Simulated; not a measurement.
The system is TiOs.

```
Os Ti
1.0
     3.08000    0.00000    0.00000
     0.00000    3.08000    0.00000
     0.00000    0.00000    3.08000
Os Ti
1 1
Cartesian
  0.0000 0.0000 0.0000
  1.5400 1.5400 1.5400
```

```yaml
Program: an electronic-structure code
Task: single point
Functional: PBE
Potentials_or_basis: built-in PAW
Cutoff: "420 eV (not typed: the program's choice for these potentials)"
k_mesh: 9 × 9 × 9
Occupations: fermi-dirac, width 0.05 eV
Spin: no spin polarisation
```

On this cell: pressure 3.7 GPa; largest force zero by symmetry; band gap on the k mesh none (metal or under the smearing width).

The same run follows on a disturbed copy (atoms moved at random, drawn with an rms of 0.05 Å):

```xyz
2
Lattice="3.0800 0.0000 0.0000 0.0000 3.0800 0.0000 0.0000 0.0000 3.0800" Properties=species:S:1:pos:R:3 pbc="T T T"
Os    0.0424    0.0309    0.0104
Ti    1.4700    1.5813    1.5009
```

What does the disturbed cell give?

The energy (extrapolated to zero smearing) moves by +27.6 meV/atom; pressure 5.1 GPa; largest force 0.904 eV/Å; band gap on the k mesh none (metal or under the smearing width).

Forces on the atoms (eV/Å):
```
Os  -0.822  0.077 -0.367
Ti   0.822 -0.077  0.367
```

Stress tensor (GPa, compression positive):
```
 4.65 -0.10  0.49
-0.10  5.36 -0.05
 0.49 -0.05  5.21
```

Of two timed runs behind this (PBE single point; inputs of 2 atoms), the shorter took 0.78 s of wall time and the longer 9.2 s, on 2 threads of Arm Neoverse V1. Launch command: `dft run input.yaml --threads 2 --pin off --max-ram 5120MiB --backend cpu --events-out ev --progress --plain --runs-dir out`. The hosts were shared, and the program was a development build.
